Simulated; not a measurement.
NiAgO2: a run of the program with trial settings.

```yaml
crystal:
  lattice:
    - [1.4695002897, 0.8484163879, 6.12333]
    - [-1.4695002897, 0.8484163879, 6.12333]
    - [0.0, -1.6968327757, 6.12333]
  atoms:
    - { symbol: Ni, position: [0.5, 0.5, 0.5], spin: 0.73 }
    - { symbol: Ag, position: [0.0, 0.0, 0.0] }
    - { symbol: O, position: [0.1155, 0.1155, 0.1155] }
    - { symbol: O, position: [0.8845, 0.8845, 0.8845] }
basis:
  ecutwfc: 420
kpoints:
  mp_grid: { grid: [3, 3, 3] }
hamiltonian:
  xc: pbe
scf:
  occupations: { method: methfessel_paxton }
  lower_state_search: "off"
  max_iter: 80
  convergence: { dr2_threshold: "1e-11 eV" }
output:
  forces: true
  stress: true
  eigenvalues: true
  populations: true
magnetization:
  spin_polarized: true
```

Command:

```bash
dft run input.yaml --threads 1 --pin off --max-ram 1331MiB --backend cpu --events-out ev --progress --plain --runs-dir out
```

Output, shortened (HF is the Harris–Foulkes energy, dr2 the density residual in eV):

```text
basis.fft_grid_basis auto: the FFT boxes are laid along the combinations [[1, 0, -1], [0, 1, -1], [0, 0, 1]] of the cell's own vectors, 2.939, 2.939 and 6.354 Å long. The dense box has 20×20×45 points. Along the cell's own vectors, as sized, it would have 45×45×45, 5.06 times as many. Of the 12 symmetry operations that the crystal satisfies within crystal.symmetry.tolerance (time reversal apart …
Pseudopotential: Ni, paw, valence charge 18, recommended cutoff 420 eV (normal)
Pseudopotential: Ag, paw, valence charge 19, recommended cutoff 420 eV (normal)
Pseudopotential: O, paw, valence charge 6, recommended cutoff 420 eV (normal)
Crystal: 4 atoms, lattice volume = 45.806 Å³
Basis set: ecut = 420 eV, 885 PW (Γ), FFT grids on a1−a3, a2−a3, a3, exchange–correlation on 40×40×90 points (8 copies of the dense FFT grid, shifted against one another)
Bands: 30, of which v1, the nominal top of the filled ones, is band 25 counted from 1 (24 counted from 0)
Symmetry: 12 space group operations
Space group: R-3m (ITA 166), of the structure as read, at distance tolerance 3.6e-5 Å
k-points: 6 of 27
Initial density: superposition of atomic densities
Starting moments: Σ|m| = 0.73 μB on 1 of 4 sites
SCF iter   1: HF=-14565.278200 eV  Δρ=1.39e-1 (↑8.11e-2 ↓1.39e-1) dr2=1.75e1  dr2_m=5.92e-1  M=0.107 μB ∫|m|=0.215 μB
SCF iter   2: HF=-14566.158894 eV  S|Δr|=    0.00e0  Δρ=1.83e-1 (↑1.83e-1 ↓1.50e-1) dr2=4.18e1  dr2_m=1.30e-1  M=0.376 μB ∫|m|=0.389 μB
spin=Collinear: Kerker preconditioning applied to the charge; magnetization (m = ρ↑ − ρ↓) channel mixes plain (no charge-response kernel on spin).
SCF iter   3: HF=-14562.884029 eV  S|Δr|=    0.00e0  Δρ=3.89e-2 (↑2.58e-2 ↓3.89e-2) dr2=9.41e-1  dr2_m=1.99e-1  M=0.099 μB ∫|m|=0.217 μB
SCF iter   4: HF=-14562.783432 eV  S|Δr|=    0.00e0  Δρ=2.09e-2 (↑2.09e-2 ↓2.06e-2) dr2=3.68e-1  dr2_m=1.07e-1  M=0.103 μB ∫|m|=0.197 μB
   ...
SCF iter  18: HF=-14562.725198 eV  S|Δr|=    0.00e0  Δρ=9.22e-7 (↑8.41e-7 ↓9.22e-7) dr2=1.03e-9  dr2_m=4.54e-12  M=0.118 μB ∫|m|=0.140 μB
SCF iter  19: HF=-14562.725198 eV  S|Δr|=    0.00e0  Δρ=3.12e-7 (↑2.60e-7 ↓3.12e-7) dr2=1.07e-10  dr2_m=5.77e-13  M=0.118 μB ∫|m|=0.140 μB
SCF iter  20: F=-14562.725198 eV  HF=-14562.725198 eV  S|Δr|=    0.00e0  Δρ=3.57e-8 (↑3.57e-8 ↓3.28e-8) dr2=2.28e-12  dr2_m=8.35e-15  M=0.118 μB ∫|m|=0.140 μB
SCF 1 converged in 20 iterations: F = -14562.725198 eV  dr2 = 2.28e-12
this state was not tested for a lower state beside it, because cold or Methfessel-Paxton smearing, or corrected tetrahedra, fill the levels in a way that the test cannot read (fill_not_monotonic; see scf.lower_state_search)
SCF converged after 20 iterations
Magnetization: 0.1184 μB (24.5592 up, 24.4408 down)
Absolute magnetization: 0.1408 μB (∫|ρ↑−ρ↓|, with the PAW one-centre terms)
Per-site moments (μB) at R_I (Å): [(0.1057, 0.8001), (-0.0021, 0.8752), (0.0057, 0.8001), (0.0057, 0.8001)]
Free energy (F): -14562.725198 eV
E sigma→0 (E₀):  -14562.724834 eV
Entropy (-TS):   -0.001453 eV (-0.363 meV/atom)
Fermi energy:    12.781866 eV
--- Forces (eV/Å), atoms counted from 1 ---
  atom   1  Ni     0.00000000     0.00000000     0.00000000
  atom   2  Ag     0.00000000     0.00000000     0.00000000
  atom   3  O      0.00000000    -0.00000000    -0.27469775
  atom   4  O      0.00000000     0.00000000     0.27469775
--- Stress (GPa, compression-positive) ---
        1.498822       0.000000       0.000000
       -0.000000       1.498822       0.000000
        0.000000       0.000000       2.466539
  P = ⅓ Tr σ = 1.8214 GPa (18.214 kbar)
```

The inputs are trials, many of them unsound on purpose. Their numbers show the effect of the settings and aren't properties of the material.

Of two timed runs behind this (PBE single point; inputs of 4 atoms), the shorter needed 5.1 s of wall time and the longer 14 s, on one thread (processor not recorded). The program was a development build.
